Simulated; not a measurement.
# Calculated ¹⁷O NMR of the central transition for NaMgSO4F

Cell: a Materials Project structure (computed, not necessarily an observed phase), taken as it stands.

Space group C2/c (No. 15); a = 6.7726, b = 8.6429, c = 7.1866 Å, β = 113.94°.

| site | Wyckoff | site symmetry | x | y | z |
| --- | --- | --- | --- | --- | --- |
| Na | 4e | 2 | 0.5000 | 0.8308 | 0.2500 |
| Mg | 4a | -1 | 0.0000 | 0.0000 | 0.0000 |
| S | 4e | 2 | 0.5000 | 0.1784 | 0.2500 |
| O7 | 8f | 1 | 0.5943 | 0.2774 | 0.1359 |
| O11 | 8f | 1 | 0.3307 | 0.0761 | 0.1044 |
| F | 4e | 2 | 0.5000 | 0.5778 | 0.2500 |

One atom of each set is listed; the run and its k-mesh use a cell of 16 atoms with edges of 5.49, 5.49, 7.19 Å.

The numbers come from a DFT calculation (r2SCAN, plane waves and PAW, scalar-relativistic, 500 eV cutoff, Γ-centred 4×4×3 k-points, Fermi–Dirac smearing 0.02 eV).

¹⁷O has I = 5/2 and Q = -25.58 mb (Pyykkö 2018); at 16.4 T its Larmor frequency is ν₀ = 94.7 MHz. Only the quadrupole interaction is simulated: positions count from each site's isotropic chemical shift, and J coupling is left out, as are shift anisotropy and dipolar coupling, which fast spinning averages.

(1) What does the ¹⁷O spectrum (fast magic-angle spinning) show for each site?

Answers

(1) 

```json
{"site": "O7", "first shell": "1 S at 1.50 Å, 1 Mg at 2.14 Å, angle 131°; also 2 Na at 2.57–2.75 Å", "C_Q (MHz)": "-9.04", "η": "0.03", "P_Q (MHz)": "9.05", "δ_QIS (ppm)": "-54.7", "breadth (kHz)": "11.2"}
{"site": "O11", "first shell": "1 S at 1.49 Å, 1 Mg at 2.16 Å; also 2 Na at 2.44–3.29 Å", "C_Q (MHz)": "-9.04", "η": "0.03", "P_Q (MHz)": "9.04", "δ_QIS (ppm)": "-54.7", "breadth (kHz)": "11.2"}
```

δ_QIS = −(ν_Q²/30ν₀²)[I(I+1) − 3/4](1 + η²/3) × 10⁶ ppm with ν_Q = 3|C_Q|/[2I(2I−1)]; it falls as 1/B₀² in ppm, and the breadth as 1/B₀ in kHz.

At O7 and O11 V_zz points along the shorter of its two bonds, to S (within 3°) in each case.

The largest force is 0.4 eV/Å, so the atoms aren't at the calculated equilibrium and relaxing them would move these values.

Time and hardware: the run behind this (16 atoms in its input) took 46 s of wall time on one thread of Arm Neoverse V1. Launch command: `dft run input.yaml --threads 1 --pin off --max-ram 2560MiB --backend cpu --events-out ev --progress --plain --runs-dir out`. The host was shared with other jobs. The program was a development build.
